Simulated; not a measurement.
**Strain and field gradients in SnS**

Cell: a COD entry, whose atoms a relaxation with PBE at fixed cell left in place.

```
CELL_PARAMETERS angstrom
0.00000 2.90000 2.90000
2.90000 0.00000 2.90000
2.90000 2.90000 0.00000
ATOMIC_POSITIONS crystal
Sn 0.50000 0.50000 0.50000
S 0.00000 0.00000 0.00000
```

Atoms are numbered from 1 in the order listed; like atoms form one site, named after its first atom.

Level of theory: DFT, PBE, plane waves and PAW, scalar-relativistic, 420 eV cutoff, Γ-centred 13×13×13 k-points, Fermi–Dirac smearing 0.02 eV.

The cell is stretched along z (the third Cartesian axis of the run's cell), x and y held, and the ions relax again each time.

| strain along z (%) | Sn: V along z (10²¹ V/m²) | S: V along z (10²¹ V/m²) |
| --- | --- | --- |
| -3 | -4.38 | -0.26 |
| -2 | -2.88 | -0.16 |
| -1 | -1.42 | -0.07 |
| 0 | 0.00 | 0.00 |
| +1 | 1.38 | 0.06 |
| +2 | 2.72 | 0.11 |
| +3 | ? | ? |

**Question.** Estimate the row at +3 % from the others.

**Answer.** Sn: 4.02; S: 0.14. Worked for Sn: a straight line through the other 6 rows has a slope of 1.421 × 10²¹ V/m² per per cent of strain and gives 4.21 at +3 %, against 4.02 from the run, so the response is nearly linear here. Worked for S: a straight line through the other 6 rows has a slope of 0.074 × 10²¹ V/m² per per cent of strain and gives 0.21 at +3 %, against 0.14 from the run; over all rows the step per per cent runs from 0.099 at the compressed end to 0.035 at the stretched end, so the response isn't a straight line. Without strain Sn and S sit on a cubic site without a gradient, so the whole gradient comes from the strain.

Run times: 7 timed runs behind this (inputs of 2 atoms) needed 4.1 to 13 s of wall time each (median 9 s), on one thread of Intel Xeon Platinum 8488C (Sapphire Rapids). Launch command: `dft run input.yaml --threads 1 --pin off --max-ram 3072MiB --backend cpu --events-out ev --progress --plain --runs-dir out`. The hosts were shared, and the program was a development build.
